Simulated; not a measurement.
**Sn₂Ir: pressure against volume**

Sn₂Ir, Fm-3m, a = 6.365 Å. The structure is a COD entry; whether it is the stable form wasn't checked. The program: r2SCAN, PAW, 500 eV, Γ-centred 12×12×12 mesh on 3 atoms, Gaussian smearing 0.10 eV; no spin polarisation. Symmetry fixes shape and atoms, so the cell is only scaled; pressure is positive in compression.

| V (Å³/atom) | P (GPa) |
| --- | --- |
| 18.909 | 22.95 |
| 19.554 | 15.69 |
| 20.198 | 9.49 |
| 20.843 | 4.27 |
| 21.487 | 0.00 |
| 22.132 | -3.46 |
| 22.777 | -6.32 |
| 23.636 | ? |

Take V0 = 21.487 Å³/atom, fit the third-order Birch–Murnaghan form to the other rows, and predict the missing pressure.

With the Eulerian strain f = ½[(V0/V)^(2/3) − 1] and y = P/[3f(1 + 2f)^(5/2)], the form is the line y = B0 + 1.5 B0 (B0′ − 4) f. Rows (f, y): 0.04447, 139.0; 0.03243, 137.8; 0.02105, 135.6; 0.01025, 132.0; -0.00976, 124.1; -0.01906, 121.8. Means f = 0.01323, y = 131.72; Σ(Δf)² = 0.002986, ΣΔfΔy = 0.8692; the slope is their ratio. y = 127.9 + 291.1 f GPa, so B0 = 127.9 GPa and B0′ = 4 + 2 × (291.1)/(3 × 127.9) = 5.52. At V = 23.636, f = -0.03079, y = 118.94 and P = -9.37 GPa. The run gave -9.41 GPa, so the fit is 0.04 GPa too high, within the rms miss on the fitted rows (0.13 GPa). The form still works here, 22 % of the fitted range beyond its end.

Spin–orbit coupling is left out, which can shift energies with elements as heavy as these.

Wall times with 3 atoms in the input, where recorded: r2SCAN single point (7 runs), 16 to 24 s each; r2SCAN cell relaxation, 1.7 min. They ran on one thread of Arm Neoverse V1. Launch command: `dft run input.yaml --threads 1 --pin off --max-ram 2560MiB --backend cpu --events-out ev --progress --plain --runs-dir out`. Each time covers all that its run computed. The hosts were shared, and the program was a development build.
